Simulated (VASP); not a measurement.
Crystal: In2Au.

```
CELL_PARAMETERS angstrom
0.00000 3.25100 3.25100
3.25100 0.00000 3.25100
3.25100 3.25100 0.00000
ATOMIC_POSITIONS crystal
Au 0.00000 0.00000 0.00000
In 0.75000 0.75000 0.75000
In 0.25000 0.25000 0.25000
```

| Item | Value |
| --- | --- |
| Program | VASP 6.6.1 |
| Task | relaxation of cell and atoms |
| Functional | PBE |
| Dispersion | D3 |
| Potentials or basis | VASP PAW PBE potentials, release 64 (Au, In_d) |
| Cutoff | 600 eV |
| k mesh | 7 × 7 × 7 |
| Occupations | fermi-dirac, width 0.05 eV |
| Spin | no spin polarisation |

At the start: pressure 3.1 GPa; volume 22.91 Å³/atom.

Question: How do energy, volume and symmetry change on relaxing?

Answer: Over 3 steps the energy falls by 10.8 meV/atom and the volume is 24.06 Å³/atom (+5.1 %); space group Fm-3m (No. 225, to 0.05 Å).

Step by step:
```
step  energy change (eV)  largest force (eV/Å)  pressure (GPa)  volume (Å³)
   1              0.0000                0.0000            3.09        68.72
   2             -0.0298                0.0000           -0.78        73.21
   3             -0.0323                0.0000            0.04        72.19
```

Final structure:
```
CELL_PARAMETERS angstrom
0.00000 3.30483 3.30483
3.30483 0.00000 3.30483
3.30483 3.30483 0.00000
ATOMIC_POSITIONS crystal
Au 0.00000 0.00000 0.00000
In 0.75000 0.75000 0.75000
In 0.25000 0.25000 0.25000
```

Caveat: pairwise dispersion overbinds metals, which lowers pressure and volume.

Cost: the PBE+D3 cell relaxation behind this (3 atoms in its input) took 91 s (wall time) on one MPI rank of Intel Xeon Platinum 8488C (Sapphire Rapids). The command was `mpirun -np 1 vasp_std > vasp.out`. The host was shared with other jobs, which can slow a run.
